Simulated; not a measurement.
**AgI (P6_3mc): relaxation of cell and ions**

The task is a relaxation of cell and ions, for AgI (P6_3mc).

Computed with the Python package of the program. Level of theory: DFT r2SCAN, plane waves, PAW.

## Step 1: The structure

Symmetry: P6_3mc, No. 186, hexagonal system. The conventional cell has a = 4.590 Å, b = 4.590 Å, c = 7.520 Å, α = 90.00°, β = 90.00°, γ = 120.00°. Around Ag (site symmetry 3m) lie 4 I at 2.78 to 2.82 Å. I (site symmetry 3m) is surrounded by 4 Ag at 2.78 to 2.82 Å.

The script holds or builds the structure itself.

## Step 2: The script

Input file vcrelax.py:

```python
"""Cell relaxation of AgI."""

import itertools
import warnings

import dft as az
import matplotlib.pyplot as plt
import numpy as np

SETTINGS = {
    "functional": "r2SCAN",
    "ecut": 500,
    "kmesh": (6, 6, 4),
    "filling": "fermi_dirac",
    "sigma": 0.02,
    "force_tol": 0.005,
}

def edges_and_angles(cell):
    cell = np.asarray(cell)
    a, b, c = np.linalg.norm(cell, axis=1)
    cosines = cell[1] @ cell[2] / (b * c), cell[0] @ cell[2] / (a * c), cell[0] @ cell[1] / (a * b)
    return (a, b, c, *np.degrees(np.arccos(cosines)))


def main() -> None:
    warnings.simplefilter("ignore", az.DeckWarning)

    cell = (
        az.Lattice.from_parameters(4.59, 4.59, 7.52, alpha=90, beta=90, gamma=120)
        .space_group(186)
        .atom("Ag", [2 / 3, 1 / 3, 0.63])
        .atom("I", [2 / 3, 1 / 3, 0.0])
    )

    # shape and ions at fixed volume
    model = (
        cell.calculation()
        .functional(SETTINGS["functional"])
        .basis(SETTINGS["ecut"])
        .kpoints(*SETTINGS["kmesh"], center="gamma")
        .occupations(SETTINGS["filling"], width=SETTINGS["sigma"])
        .relax(force_tolerance=SETTINGS["force_tol"], fix_cell=["volume"])
        .density()
    )
    steps = []


    def collect(event):
        if event["event"] == "relax_step":
            steps.append(event["data"])


    done = model.session().plan().execute(on_event=collect)
    report = done.report
    print("step   energy (eV)     max comp. (eV/A)   P (GPa)  SCF")
    for s in steps:
        print(f"{s['step']:4d} {s['lagrangian_ev']:15.5f} {s['allowed_force_max_ev_ang']:12.4f} {s['pressure_gpa']:10.3f} {s['n_scf']:5d}")

    first, last = steps[0], steps[-1]
    symbols = [site.symbol for site in done.lattice.sites]
    print(f"energy gained {first['lagrangian_ev'] - last['lagrangian_ev']:.4f} eV in {len(steps) - 1} steps")
    for label, vectors in (("before", first["cell_ang"]), ("after", done.lattice.cell_ang)):
        print(label, "a b c (A) {:.4f} {:.4f} {:.4f}  angles {:.2f} {:.2f} {:.2f}".format(*edges_and_angles(vectors)), f" V = {abs(np.linalg.det(vectors)):.3f} A^3")
    print("final stress xx yy zz (GPa, compression positive):", np.round(np.diag(report["stress_gpa"]), 3) + 0.0)

    change = np.array(last["positions_ang"]) @ np.linalg.inv(last["cell_ang"]) - np.array(first["positions_ang"]) @ np.linalg.inv(first["cell_ang"])
    moved = np.linalg.norm(change @ np.array(last["cell_ang"]), axis=1)
    print("displacement within the cell, strain taken out (A):", " ".join(f"{s}:{d:.3f}" for s, d in zip(symbols, moved)))

    fig, (top, bottom) = plt.subplots(2, 1, sharex=True, figsize=(4.5, 4))
    top.plot([s["lagrangian_ev"] - last["lagrangian_ev"] for s in steps], "o-")
    top.set_ylabel("E - E(final) (eV)")
    bottom.semilogy([max(s["allowed_force_max_ev_ang"], 1e-6) for s in steps], "s-")
    bottom.set(xlabel="step", ylabel="largest force (eV/A)")
    fig.tight_layout()
    fig.savefig("relax.png", dpi=100)

    energy = report["free_energy_ev"]
    print("F of the AgI cell: {:.6f} eV = {:.6f} Ry = {:.6f} Ha".format(energy, energy / 13.605693, energy / 27.211386))
    print("Fermi level {:.4f} eV, {} k-points, {} symmetry operations".format(report["fermi_energy_ev"], report["n_kpoints"], report["n_symmetry_ops"]))

    # valence electrons inside a sphere about each atom
    rho = done.density()
    total = sum(channel.density_e_per_ang3 for channel in rho.channels[:2])
    grid_cell = np.asarray(rho.fft_grid_basis) @ done.lattice.cell_ang
    mesh = np.stack(np.meshgrid(*[np.arange(n) / n for n in rho.dims], indexing="ij"), axis=-1)
    for site in done.lattice.sites:
        offset = mesh - site.position_ang @ np.linalg.inv(grid_cell)
        offset -= offset.round()
        distance = np.min([np.linalg.norm((offset + shift) @ grid_cell, axis=-1) for shift in itertools.product((-1, 0, 1), repeat=3)], axis=0)
        inside = [total[distance < radius].sum() * rho.cell_volume_ang3 / total.size for radius in (0.8, 1.0, 1.2)]
        print(site.symbol, "electrons within 0.8, 1.0, 1.2 A:", np.round(inside, 2))


if __name__ == "__main__":
    main()
```

## Step 3: The calls as engine input

The engine receives this input:

```yaml
crystal:
  lattice:
    a: 4.59
    b: 4.59
    c: 7.52
    alpha: 90.0
    beta: 90.0
    gamma: 120.0
  space_group: 186
  atoms:
    - { symbol: Ag, position: [0.6666666666666666, 0.3333333333333333, 0.63] }
    - { symbol: I, position: [0.6666666666666666, 0.3333333333333333, 0.0] }
basis:
  ecutwfc: 500.0
kpoints:
  mp_grid:
    grid: [6, 6, 4]
    shift: [0.0, 0.0, 0.0]
hamiltonian:
  xc: r2scan
scf:
  occupations:
    method: fermi_dirac
    width: 0.02
relax:
  f_tol: 0.005
  cell:
    fix: [volume]
output:
  write_density: true
```

## Step 4: Launch

On the command line:

```bash
$ python vcrelax.py
```

What it wrote:

```text
step   energy (eV)     max comp. (eV/A)   P (GPa)  SCF
   1    -30265.14845       0.0812      1.171     7
   2    -30265.15077       0.0034      1.159     5
   3    -30265.15077       0.0034      1.159     6
energy gained 0.0023 eV in 2 steps
before a b c (A) 4.5900 4.5900 7.5200  angles 90.00 90.00 120.00  V = 137.206 A^3
after a b c (A) 4.5824 4.5824 7.5451  angles 90.00 90.00 120.00  V = 137.206 A^3
final stress xx yy zz (GPa, compression positive): [1.173 1.173 1.129]
displacement within the cell, strain taken out (A): Ag:0.009 Ag:0.009 I:0.009 I:0.009
F of the AgI cell: -30265.150769 eV = -2224.447573 Ry = -1112.223786 Ha
Fermi level 7.4391 eV, 21 k-points, 12 symmetry operations
Ag electrons within 0.8, 1.0, 1.2 A: [13.76 15.98 17.18]
Ag electrons within 0.8, 1.0, 1.2 A: [13.76 15.98 17.18]
I electrons within 0.8, 1.0, 1.2 A: [10.44 12.19 13.83]
I electrons within 0.8, 1.0, 1.2 A: [10.44 12.19 13.83]
```

Wall time 20 s (1 thread of AMD EPYC 9R45 (Zen 5), shared host); peak memory 0.86 GiB.

## Step 5: Size and end state of the run

The report of the run holds:

```tsv
item	value
SCF cycles in all	18
k-points solved	21
plane waves	3453
bands	44
valence electrons	72
free energy (eV)	-30265.15077
Fermi level (eV)	7.439
lowest empty less highest filled level on the mesh, by band count (eV)	1.858
pressure (GPa; positive when compressed)	1.16
```

## Step 6: How the relaxation went

Step by step:

```csv
step,E - E(step 1) (eV/cell),largest force component (eV/Å),pressure (GPa),volume (Å³)
1,0.0000,0.0812,1.17,137.21
2,-0.0023,0.0034,1.16,137.21
3,-0.0023,0.0034,1.16,137.21
```

Step 1 is the start. Step 3 repeats the geometry before it on a plane-wave basis chosen anew for that cell, so its energy need not be comparable with the rows above.

|  | before | after | change |
| --- | --- | --- | --- |
| a (Å) | 4.590 | 4.582 | -0.2 % |
| b (Å) | 4.590 | 4.582 | -0.2 % |
| c (Å) | 7.520 | 7.545 | +0.3 % |
| volume (Å³/atom) | 34.30 | 34.30 | 0.0 % |
| shortest distance (Å) | 2.782 | 2.810 | +1.0 % |
| space group (0.01 Å) | P6_3mc | P6_3mc | same |

Forces and stress were held to the start's 12 operations: a distortion of lower symmetry was not tested.

## Step 7: What came out

| quantity | value |
| --- | --- |
| free energy | -30265.1508 eV (-7566.2877 eV/atom) |
| moves of the relaxation | 1 |
| energy gained (ahead of the last change of basis) | 0.6 meV/atom |
| last largest force component | 0.0034 eV/Å |
| relaxed conventional cell | a = 4.582 Å, b = 4.582 Å, c = 7.545 Å, α = 90.00°, β = 90.00°, γ = 120.00° |
| space group at the end | P6_3mc |

Notes:
- Part of the cell is held or a pressure is applied, so the end point needn't be the zero-pressure lattice.
- Under fixed occupations the level called the Fermi level is the highest filled one on the SCF mesh; off the mesh a filled band can lie a little above it.
- The zero of the levels is a convention of the potentials, so an absolute Fermi energy is no work function.
- Energies along a relaxation are free energies. 
- In a crystal with a gap the Fermi level's place inside it depends on smearing and mesh.
- The fields are valence quantities on the plane-wave grid; their values near the nuclei depend on the potentials.
